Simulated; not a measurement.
EuBi$_{2}$BrO$_{4}$: converged, but where?

The cell (8 atoms) is EuBi$_{2}$BrO$_{4}$ as an experimental structure (space group P4/mmm). Source: COD entry 1526514; the sample's temperature and pressure aren't taken into account, and it need not be the stable phase.

Theory: DFT, PBE, PAW, plane waves, scalar-relativistic (development build ahead of 0.2.0).

```yaml
crystal:
  lattice:
    - [3.9012, 0.0, 0.0]
    - [0.0, 3.9012, 0.0]
    - [0.0, 0.0, 9.179]
  atoms:
    - { symbol: Br, position: [0.0, 0.0, 0.5] }
    - { symbol: Bi, position: [0.5, 0.5, 0.7257] }
    - { symbol: Bi, position: [0.5, 0.5, 0.2743] }
    - { symbol: Eu, position: [0.0, 0.0, 0.0], spin: 3.5 }
    - { symbol: O, position: [0.5, 0.0, 0.847] }
    - { symbol: O, position: [0.0, 0.5, 0.847] }
    - { symbol: O, position: [0.5, 0.0, 0.153] }
    - { symbol: O, position: [0.0, 0.5, 0.153] }
magnetization:
  spin_polarized: true
hamiltonian:
  xc: pbe
  pseudopotentials: { kind: paw }
basis:
  ecutwfc: 420
kpoints:
  mp_grid: { grid: [5, 5, 3] }
scf:
  occupations: { method: fermi_dirac, width: 0.05 }
  lower_state_search: "off"
output:
  forces: true
  stress: true
```

The run was started with:
```sh
dft run input.yaml --threads 2 --pin off --max-ram 5120MiB --backend cpu --events-out ev --progress --plain --runs-dir out
```

It took 9.2 s on 2 threads of Arm Neoverse V2, on a shared host, peak memory 0.51 GiB.

The end of the output:

```
SCF converged after 22 iterations
Magnetization: 6.0000 μB (42.0000 up, 36.0000 down)
Absolute magnetization: 6.3620 μB (∫|ρ↑−ρ↓|, with the PAW one-centre terms)
Spin contamination: 0.0829 ħ² per cell (⟨S²⟩ above its minimum at these occupations)
Per-site moments (μB) at R_I (Å): [(-0.0035, 1.4230), (0.0009, 0.9264), (0.0009, 0.9264), (5.9863, 0.9914), (-0.0419, 0.9264), (-0.0419, 0.9264), (-0.0419, 0.9264), (-0.0419, 0.9264)]
Free energy (F): -38616.714292 eV
Harris-Foulkes:  -38616.714292 eV  (|F-HF|=2.39e-8)
Internal energy: -38616.684579 eV  (E = F + TS)
E sigma→0 (E₀):  -38616.699435 eV
Entropy (-TS):   -0.029713 eV (-3.714 meV/atom)
Fermi energy:    9.927186 eV
--- Forces (eV/Å), atoms counted from 1 ---
  atom   1  Br     0.00000000    -0.00000000     0.00000000
  atom   2  Bi     0.00000000     0.00000000     0.01022690
  atom   3  Bi    -0.00000000     0.00000000    -0.01022690
  atom   4  Eu    -0.00000000     0.00000000     0.00000000
  atom   5  O      0.00000000     0.00000000    -0.22614513
  atom   6  O     -0.00000000     0.00000000    -0.22614513
  atom   7  O     -0.00000000     0.00000000     0.22614513
  atom   8  O      0.00000000     0.00000000     0.22614513
--- Stress (GPa, compression-positive) ---
        3.859894       0.000000       0.000000
        0.000000       3.859894       0.000000
        0.000000       0.000000       3.696733
  P = ⅓ Tr σ = 3.8055 GPa (38.055 kbar)
```

Spin–orbit coupling is left out, so orbital moments of the f shell are missing. A semilocal functional without U tends to delocalise d and f electrons, and can give a metal where the real compound is an insulator. With one magnetic atom in the cell its copies can only be parallel; orders in a larger cell may lie lower.

Site moments are taken inside atomic spheres and don't add up to the total.

Question: The run converged. Is this the lowest state of the cell, and if not, what lies lower and how is it reached?

Answer: No lower state turned up: it is the lowest of 2 states reached by 12 converged runs, and the next lies 758 meV/atom higher (non-magnetic (no spin polarisation), no gap on the k-mesh). That doesn't prove a ground state. Only collinear orders within this cell were tried; the true ground state may need a larger cell.
